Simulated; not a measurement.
Input and command of a plane-wave DFT calculation:

```yaml
crystal:
  lattice:
    - [-2.6301383307, 2.6301383307, 4.2820301249]
    - [2.6301383307, -2.6301383307, 4.2820301249]
    - [2.6301383307, 2.6301383307, -4.2820301249]
  atoms:
    - { symbol: Si, position: [0.0, 0.0, 0.0] }
    - { symbol: Si, position: [0.75, 0.25, 0.5] }
    - { symbol: S, position: [0.375, 0.3635731395, 0.4885731395] }
    - { symbol: S, position: [0.6364268605, 0.125, 0.0114268605] }
    - { symbol: S, position: [0.875, 0.8864268605, 0.5114268605] }
    - { symbol: S, position: [0.1135731395, 0.625, 0.9885731395] }
basis:
  ecutwfc: 420
kpoints:
  mp_grid: { grid: [6, 6, 6] }
hamiltonian:
  xc: pbesol
scf:
  occupations: { method: gaussian, width: 0.02 }
output:
  forces: true
  stress: true
  eigenvalues: true
relax:
  adjacent_minimum: "off"
  f_tol: 0.01
  max_steps: 30
  cell: { stress_tol: 0.1, fix: [volume] }
```

```bash
dft run input.yaml --threads 2 --pin off --max-ram 5120MiB --backend cpu --events-out ev --progress --plain --runs-dir out
```

Processor: Intel(R) Xeon(R) Platinum 8259CL CPU @ 2.50GHz (Skylake/Cascade Lake), 2 threads, on a host shared with other jobs.

Q: Estimate time, memory and problem size.

A: About 27 s on 2 threads of Intel(R) Xeon(R) Platinum 8259CL CPU @ 2.50GHz (Skylake/Cascade Lake), on a shared host, peak memory 0.45 GiB. It solves 22 bands at 30 k points (the mesh reduced by symmetry) with about 2351 plane waves, in 38 SCF iterations over 6 ionic steps.
